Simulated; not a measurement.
# Al3Cu: rigid cleavage

Aim: for Al3Cu, open the crystal across a (1 1 0) plane.

Program: an electronic-structure code. Level of theory: DFT r2SCAN, scalar-relativistic, plane waves, PAW. These are calculated values, not measurements.

3 further runs of the same task are left out: 3 set aside as unsound or not needed.

**1. Starting point**

It takes space group Pm-3m (No. 221, cubic). Conventional cell: a = 3.889 Å, b = 3.889 Å, c = 3.889 Å, α = 90.00°, β = 90.00°, γ = 90.00°. Al (site symmetry 4/mmm) has 8 Al at 2.75 Å and 4 Cu at 2.75 Å in its first shell of neighbours. Around Cu (site symmetry m-3m) lie 12 Al at 2.75 Å.

As a file:

```cif
data_structure
_symmetry_space_group_name_H-M 'P 1'
_symmetry_Int_Tables_number 1
_cell_length_a 3.8891
_cell_length_b 5.5000
_cell_length_c 11.0001
_cell_angle_alpha 90.000
_cell_angle_beta 90.000
_cell_angle_gamma 90.000
_cell_volume 235.30
loop_
_atom_site_label
_atom_site_type_symbol
_atom_site_fract_x
_atom_site_fract_y
_atom_site_fract_z
_atom_site_occupancy
Al1 Al 0.50000 0.75000 0.37500 1
Al2 Al 0.50000 0.25000 0.62500 1
Al3 Al 0.50000 0.75000 0.87500 1
Al4 Al 0.50000 0.25000 0.12500 1
Al5 Al 0.50000 0.75000 0.12500 1
Al6 Al 0.50000 0.25000 0.37500 1
Al7 Al 0.50000 0.75000 0.62500 1
Al8 Al 0.50000 0.25000 0.87500 1
Al9 Al 0.00000 0.00000 0.25000 1
Al10 Al 0.00000 0.50000 0.50000 1
Al11 Al 0.00000 0.00000 0.75000 1
Al12 Al 0.00000 0.50000 0.00000 1
Cu1 Cu 0.00000 0.50000 0.25000 1
Cu2 Cu 0.00000 0.00000 0.50000 1
Cu3 Cu 0.00000 0.50000 0.75000 1
Cu4 Cu 0.00000 0.00000 0.00000 1
```

It goes back to an entry of the Materials Project, which need not be the stable form.

It is built from the cell relaxed beforehand with the same method (14.71 Å³/atom).

**2. Zero of the scan**

File input.yaml:

```yaml
crystal:
  lattice:
    - [0.0, 0.0, -3.8891206655]
    - [-3.8891206655, 3.8891206655, 0.0]
    - [7.778241331, 7.778241331, 0.0]
  atoms:
    - { symbol: Al, position: [0.5, 0.75, 0.375] }
    - { symbol: Al, position: [0.5, 0.25, 0.625] }
    - { symbol: Al, position: [0.5, 0.75, 0.875] }
    - { symbol: Al, position: [0.5, 0.25, 0.125] }
    - { symbol: Al, position: [0.5, 0.75, 0.125] }
    - { symbol: Al, position: [0.5, 0.25, 0.375] }
    - { symbol: Al, position: [0.5, 0.75, 0.625] }
    - { symbol: Al, position: [0.5, 0.25, 0.875] }
    - { symbol: Al, position: [0.0, 0.0, 0.25] }
    - { symbol: Al, position: [0.0, 0.5, 0.5] }
    - { symbol: Al, position: [0.0, 0.0, 0.75] }
    - { symbol: Al, position: [0.0, 0.5, 0.0] }
    - { symbol: Cu, position: [1.0, 0.5, 0.25] }
    - { symbol: Cu, position: [1.0, 0.0, 0.5] }
    - { symbol: Cu, position: [1.0, 0.5, 0.75] }
    - { symbol: Cu, position: [1.0, 0.0, 0.0] }
basis:
  ecutwfc: 500
kpoints:
  mp_grid: { grid: [12, 9, 5] }
hamiltonian:
  xc: r2scan
scf:
  occupations: { method: gaussian, width: 0.15 }
output:
  forces: true
  stress: true
  eigenvalues: true
  write_density: true
  write_potential: true
  elf: true
  volumetric_format: npy
```

The run is started by

```bash
dft run input.yaml --threads 2 --pin off --max-ram 5120MiB --backend cpu --events-out ev --progress --plain --runs-dir out
```

The program printed, cut to the lines that bear on the results:

```text
Warning: RAYON_NUM_THREADS=2 ignored (pool sized by the plan → 2); use --threads N
[...]
Pseudopotentials: kind: paw
Pseudopotential: Al, paw, valence charge 3, recommended cutoff 500 eV (meta_gga), Al.paw
Pseudopotential: Cu, paw, valence charge 19, recommended cutoff 500 eV (meta_gga), Cu.paw
Functional definition: r2SCAN
[...]
Crystal: 16 atoms, lattice volume = 235.296 Å³
Basis set: ecut = 500 eV, 5979 PW (Γ), exchange–correlation on 120×180×324 points (64 copies of the dense FFT grid, shifted against one another)
Bands: 72, of which v1, the nominal top of the filled ones, is band 56 counted from 1 (55 counted from 0)
Symmetry: 32 space group operations
Space group: Pm-3m (ITA 221), of the structure as read, at distance tolerance 6.2e-5 Å
k-points: 105 of 540
[...]
SCF iter   1: F=—  HF=-33010.447954 eV  |F-HF|=—  |Δ(HF+E_count)|=         —  Δρ=2.64e-2  dr2=1.21e0  dr2_τ=6.47e-2  ethr=1.77e-3  ⟨swp⟩=8.6  Hψ=33437  notcnv=0  defer=9
[...]
SCF iter   9: F=-33010.372033 eV  HF=-33010.372033 eV  |F-HF|=2.17e-8  |Δ(HF+E_count)|=   2.49e-8  Δρ=3.38e-6  dr2=3.37e-8  dr2_τ=1.29e-10  ethr=8.93e-11  ⟨swp⟩=14.0  Hψ=49020  notcnv=0
[...]
SCF converged after 9 iterations
Free energy (F): -33010.372033 eV
[...]
E sigma→0 (E₀):  -33010.339527 eV
Entropy (-TS):   -0.065012 eV (-4.063 meV/atom)
Fermi energy:    10.294489 eV
[...]
--- Forces (eV/Å), atoms counted from 1 ---
  atom   1  Al    -0.00000000    -0.00000000    -0.00000000
  atom   2  Al     0.00000000     0.00000000    -0.00000000
  atom   3  Al     0.00000000    -0.00000000     0.00000000
  atom   4  Al     0.00000000    -0.00000000    -0.00000000
  atom   5  Al     0.00000000     0.00000000    -0.00000000
  atom   6  Al     0.00000000     0.00000000     0.00000000
  atom   7  Al     0.00000000     0.00000000    -0.00000000
  atom   8  Al     0.00000000    -0.00000000     0.00000000
[...]
--- Stress (GPa, compression-positive) ---
       -0.013332      -0.207134      -0.000000
       -0.207134      -0.013332       0.000000
       -0.000000      -0.000000      -0.128142
  P = ⅓ Tr σ = -0.0516 GPa (-0.516 kbar)
--- Band table (eV; the first three rows and the last of 105) ---
[...]
```

It took 2.7 min on 2 threads of Arm Neoverse V1, shared host; peak memory 1.9 GiB.

Density in a lattice plane of the grid's cell (edges 5.50 and 11.00 Å, at 0.000 of the third edge), which holds Al and Cu.

Ten even steps from '0' (0.04 e/Å³) to '9' (70.06 e/Å³):
```
000000000000
000000000000
000000000000
000000000000
000001910000
000000000000
000000000000
000000000000
000000000000
910000000001
000000000000
000000000000
000000000000
000000000000
000001910000
000000000000
000000000000
000000000000
000000000000
910000000001
```
Columns run along the first of these edges and rows up along the second, over one cell in 12 and 20 even steps from the bottom left corner. Atoms in the plane (fractional): Al at (0.00, 0.25), Al at (0.50, 0.50), Al at (0.00, 0.75), Al at (0.50, 0.00), Cu at (0.50, 0.25), Cu at (0.00, 0.50), Cu at (0.50, 0.75), Cu at (0.00, 0.00).

ELF in the same plane.

Ten even steps from '0' (0.04) to '9' (0.93):
```
311341014311
222234543222
543222222234
014311311341
105414941450
014311311341
543222222234
222234543222
311341014311
941450005414
311341014311
222234543222
543222222234
014311311341
105414941450
014311311341
543222222234
222234543222
311341014311
941450105414
```
Columns run along the first of these edges and rows up along the second, over one cell in 12 and 20 even steps from the bottom left corner. Atoms in the plane (fractional): Al at (0.00, 0.25), Al at (0.50, 0.50), Al at (0.00, 0.75), Al at (0.50, 0.00), Cu at (0.50, 0.25), Cu at (0.00, 0.50), Cu at (0.50, 0.75), Cu at (0.00, 0.00).

Both are smooth fields of the valence electrons: close to the nuclei they are not physical.

The highest ELF values outside the cores: 0.66 beside Al, off the lines to its neighbours, 1.2 Å from Al; 0.66 on the Al–Al line, 1.4 Å from Al.

The cell is repeated 4 times, 16 atoms in all. The reference gives a free energy of -33010.3720 eV, pressure -0.05 GPa, largest force 0.000 eV/Å and gap on the mesh none (metal).

**3. Setting up rigid cleavage**

The cut lies on the cell's a–b face, a (1 1 0) plane of area 21.39 Å², between layers 1.38 Å apart (Al, Cu below, Al above); the cell is 11.0 Å thick. Vector c is lengthened by d along the normal with the atoms' Cartesian places fixed: one unrelaxed cut per cell.

**4. At d = 1.00 Å**

File input.yaml:

```yaml
crystal:
  lattice:
    - [0.0, 0.0, -3.8891206655]
    - [-3.8891206655, 3.8891206655, 0.0]
    - [8.4853481122, 8.4853481122, 0.0]
  atoms:
    - { symbol: Al, position: [0.5, 0.75, 0.2864585382] }
    - { symbol: Al, position: [0.5, 0.25, 0.5156253687] }
    - { symbol: Al, position: [0.5, 0.75, 0.7447921992] }
    - { symbol: Al, position: [0.5, 0.25, 0.0572917076] }
    - { symbol: Al, position: [0.5, 0.75, 0.0572917076] }
    - { symbol: Al, position: [0.5, 0.25, 0.2864585382] }
    - { symbol: Al, position: [0.5, 0.75, 0.5156253687] }
    - { symbol: Al, position: [0.5, 0.25, 0.7447921992] }
    - { symbol: Al, position: [0.0, 0.0, 0.1718751229] }
    - { symbol: Al, position: [0.0, 0.5, 0.4010419534] }
    - { symbol: Al, position: [0.0, 0.0, 0.6302087839] }
    - { symbol: Al, position: [0.0, 0.5, 0.8593756145] }
    - { symbol: Cu, position: [1.0, 0.5, 0.1718751229] }
    - { symbol: Cu, position: [1.0, 0.0, 0.4010419534] }
    - { symbol: Cu, position: [1.0, 0.5, 0.6302087839] }
    - { symbol: Cu, position: [1.0, 0.0, 0.8593756145] }
basis:
  ecutwfc: 500
kpoints:
  mp_grid: { grid: [12, 9, 5] }
hamiltonian:
  xc: r2scan
scf:
  occupations: { method: gaussian, width: 0.15 }
output:
  forces: true
  stress: true
  eigenvalues: true
```

The run is started by

```bash
dft run input.yaml --threads 2 --pin off --max-ram 5120MiB --backend cpu --events-out ev --progress --plain --runs-dir out
```

The program printed, cut to the lines that bear on the results:

```text
Warning: RAYON_NUM_THREADS=2 ignored (pool sized by the plan → 2); use --threads N
[...]
[... 4 set-up lines as earlier in the session ...]
[...]
Crystal: 16 atoms, lattice volume = 256.686 Å³
Basis set: ecut = 500 eV, 6469 PW (Γ), exchange–correlation on 120×180×360 points (64 copies of the dense FFT grid, shifted against one another)
Bands: 72, of which v1, the nominal top of the filled ones, is band 56 counted from 1 (55 counted from 0)
Symmetry: 4 space group operations
Space group: Pmm2 (ITA 25), of the structure as read, at distance tolerance 6.4e-5 Å
k-points: 105 of 540 (time reversal used)
[...]
SCF converged after 14 iterations
Free energy (F): -33008.937642 eV
[...]
E sigma→0 (E₀):  -33008.906494 eV
Entropy (-TS):   -0.062295 eV (-3.893 meV/atom)
Fermi energy:    9.161621 eV
[...]
--- Forces (eV/Å), atoms counted from 1 ---
  atom   1  Al     0.04079329     0.03269849     0.00000000
  atom   2  Al     0.01038040     0.01317382     0.00000000
  atom   3  Al     0.35246782     0.34166782     0.00000000
  atom   4  Al    -0.69473954    -0.27408284     0.00000000
  atom   5  Al    -0.27408284    -0.69473954     0.00000000
  atom   6  Al     0.03269849     0.04079329     0.00000000
  atom   7  Al     0.01317382     0.01038040     0.00000000
  atom   8  Al     0.34166782     0.35246782     0.00000000
[...]
--- Stress (GPa, compression-positive) ---
       -4.243829       0.505520       0.000000
        0.505520      -4.243829       0.000000
        0.000000       0.000000      -1.981579
  P = ⅓ Tr σ = -3.4897 GPa (-34.897 kbar)
--- Band table (eV; the first three rows and the last of 105) ---
[...]
```

Wall time 4.8 min (2 threads of Arm Neoverse V1, shared host); peak memory 2.1 GiB.

**5. d = 3.00 Å**

File input.yaml:

```yaml
crystal:
  lattice:
    - [0.0, 0.0, -3.8891206655]
    - [-3.8891206655, 3.8891206655, 0.0]
    - [9.8995616746, 9.8995616746, 0.0]
  atoms:
    - { symbol: Al, position: [0.5, 0.75, 0.2455361657] }
    - { symbol: Al, position: [0.5, 0.25, 0.4419650983] }
    - { symbol: Al, position: [0.5, 0.75, 0.6383940309] }
    - { symbol: Al, position: [0.5, 0.25, 0.0491072331] }
    - { symbol: Al, position: [0.5, 0.75, 0.0491072331] }
    - { symbol: Al, position: [0.5, 0.25, 0.2455361657] }
    - { symbol: Al, position: [0.5, 0.75, 0.4419650983] }
    - { symbol: Al, position: [0.5, 0.25, 0.6383940309] }
    - { symbol: Al, position: [0.0, 0.0, 0.1473216994] }
    - { symbol: Al, position: [0.0, 0.5, 0.343750632] }
    - { symbol: Al, position: [0.0, 0.0, 0.5401795646] }
    - { symbol: Al, position: [0.0, 0.5, 0.7366084972] }
    - { symbol: Cu, position: [1.0, 0.5, 0.1473216994] }
    - { symbol: Cu, position: [1.0, 0.0, 0.343750632] }
    - { symbol: Cu, position: [1.0, 0.5, 0.5401795646] }
    - { symbol: Cu, position: [1.0, 0.0, 0.7366084972] }
basis:
  ecutwfc: 500
kpoints:
  mp_grid: { grid: [12, 9, 5] }
hamiltonian:
  xc: r2scan
scf:
  occupations: { method: gaussian, width: 0.15 }
output:
  forces: true
  stress: true
  eigenvalues: true
```

The run is started by

```bash
dft run input.yaml --threads 2 --pin off --max-ram 5120MiB --backend cpu --events-out ev --progress --plain --runs-dir out
```

The program printed, cut to the lines that bear on the results:

```text
Warning: RAYON_NUM_THREADS=2 ignored (pool sized by the plan → 2); use --threads N
[...]
[... 4 set-up lines as earlier in the session ...]
[...]
Crystal: 16 atoms, lattice volume = 299.467 Å³
Basis set: ecut = 500 eV, 7581 PW (Γ), exchange–correlation on 120×180×432 points (64 copies of the dense FFT grid, shifted against one another)
Bands: 72, of which v1, the nominal top of the filled ones, is band 56 counted from 1 (55 counted from 0)
[... 1 set-up line as earlier in the session ...]
Space group: Pmm2 (ITA 25), of the structure as read, at distance tolerance 6.7e-5 Å
k-points: 105 of 540 (time reversal used)
[...]
SCF converged after 10 iterations
Free energy (F): -33007.545656 eV
[...]
E sigma→0 (E₀):  -33007.509293 eV
Entropy (-TS):   -0.072726 eV (-4.545 meV/atom)
Fermi energy:    7.259765 eV
[...]
--- Forces (eV/Å), atoms counted from 1 ---
  atom   1  Al    -0.00232190     0.01743894     0.00000000
  atom   2  Al     0.01148546    -0.00855814     0.00000000
  atom   3  Al     0.41320098     0.39039712     0.00000000
  atom   4  Al    -0.23659108     0.26427042     0.00000000
  atom   5  Al     0.26427042    -0.23659108     0.00000000
  atom   6  Al     0.01743894    -0.00232190     0.00000000
  atom   7  Al    -0.00855814     0.01148546     0.00000000
  atom   8  Al     0.39039712     0.41320098     0.00000000
[...]
--- Stress (GPa, compression-positive) ---
       -3.570252       1.323702       0.000000
        1.323702      -3.570252       0.000000
        0.000000       0.000000      -1.489423
  P = ⅓ Tr σ = -2.8766 GPa (-28.766 kbar)
--- Band table (eV; the first three rows and the last of 105) ---
[...]
```

Run time: 4.5 min. Hardware: 2 threads of Arm Neoverse V1, shared host; peak memory 2.4 GiB.

**6. Point d = 0.50 Å**

File input.yaml:

```yaml
crystal:
  lattice:
    - [0.0, 0.0, -3.8891206655]
    - [-3.8891206655, 3.8891206655, 0.0]
    - [8.1317947216, 8.1317947216, 0.0]
  atoms:
    - { symbol: Al, position: [0.5, 0.75, 0.298913155] }
    - { symbol: Al, position: [0.5, 0.25, 0.538043679] }
    - { symbol: Al, position: [0.5, 0.75, 0.777174203] }
    - { symbol: Al, position: [0.5, 0.25, 0.059782631] }
    - { symbol: Al, position: [0.5, 0.75, 0.059782631] }
    - { symbol: Al, position: [0.5, 0.25, 0.298913155] }
    - { symbol: Al, position: [0.5, 0.75, 0.538043679] }
    - { symbol: Al, position: [0.5, 0.25, 0.777174203] }
    - { symbol: Al, position: [0.0, 0.0, 0.179347893] }
    - { symbol: Al, position: [0.0, 0.5, 0.418478417] }
    - { symbol: Al, position: [0.0, 0.0, 0.657608941] }
    - { symbol: Al, position: [0.0, 0.5, 0.896739465] }
    - { symbol: Cu, position: [1.0, 0.5, 0.179347893] }
    - { symbol: Cu, position: [1.0, 0.0, 0.418478417] }
    - { symbol: Cu, position: [1.0, 0.5, 0.657608941] }
    - { symbol: Cu, position: [1.0, 0.0, 0.896739465] }
basis:
  ecutwfc: 500
kpoints:
  mp_grid: { grid: [12, 9, 5] }
hamiltonian:
  xc: r2scan
scf:
  occupations: { method: gaussian, width: 0.15 }
output:
  forces: true
  stress: true
  eigenvalues: true
```

The run is started by

```bash
dft run input.yaml --threads 2 --pin off --max-ram 5120MiB --backend cpu --events-out ev --progress --plain --runs-dir out
```

The program printed, cut to the lines that bear on the results:

```text
Warning: RAYON_NUM_THREADS=2 ignored (pool sized by the plan → 2); use --threads N
[...]
[... 4 set-up lines as earlier in the session ...]
[...]
Crystal: 16 atoms, lattice volume = 245.991 Å³
Basis set: ecut = 500 eV, 6231 PW (Γ), exchange–correlation on 120×180×360 points (64 copies of the dense FFT grid, shifted against one another)
Bands: 72, of which v1, the nominal top of the filled ones, is band 56 counted from 1 (55 counted from 0)
[... 1 set-up line as earlier in the session ...]
Space group: Pmm2 (ITA 25), of the structure as read, at distance tolerance 6.3e-5 Å
k-points: 105 of 540 (time reversal used)
[...]
SCF converged after 13 iterations
Free energy (F): -33009.763468 eV
[...]
E sigma→0 (E₀):  -33009.733249 eV
Entropy (-TS):   -0.060438 eV (-3.777 meV/atom)
Fermi energy:    9.711629 eV
[...]
--- Forces (eV/Å), atoms counted from 1 ---
  atom   1  Al     0.01108041     0.01572718    -0.00000000
  atom   2  Al     0.00506257     0.01296770     0.00000000
  atom   3  Al     0.32667533     0.32647338     0.00000000
  atom   4  Al    -0.71760630    -0.43693636     0.00000000
  atom   5  Al    -0.43693636    -0.71760630     0.00000000
  atom   6  Al     0.01572718     0.01108041     0.00000000
  atom   7  Al     0.01296770     0.00506257     0.00000000
  atom   8  Al     0.32647338     0.32667533     0.00000000
[...]
--- Stress (GPa, compression-positive) ---
       -3.376935      -0.103830       0.000000
       -0.103830      -3.376935       0.000000
        0.000000       0.000000      -1.927265
  P = ⅓ Tr σ = -2.8937 GPa (-28.937 kbar)
--- Band table (eV; the first three rows and the last of 105) ---
[...]
```

Run time: 4.4 min. Hardware: 2 threads of Arm Neoverse V1, shared host; peak memory 2 GiB.

**7. The scan collected**

The scan, with free energies counted from the undisturbed cell:

```
d (Å)  energy (J/m²)  traction (GPa)
 0.00           0.00             0.2
 0.50           0.46            13.1
 1.00           1.07            10.7
 3.00           2.12             1.7
```

**8. Results**

```
                quantity                   value
    energy at d = 3.00 Å               2.12 J/m²
largest traction sampled  13.1 GPa at d = 0.50 Å
```

In words: At the widest gap sampled, 3.00 Å, the traction is still 1.7 GPa, so 2.12 J/m² is not yet the full work of separation. The traction peaks at 13.1 GPa near 0.50 Å, an estimate of the ideal strength of rigid blocks on this coarse sampling.
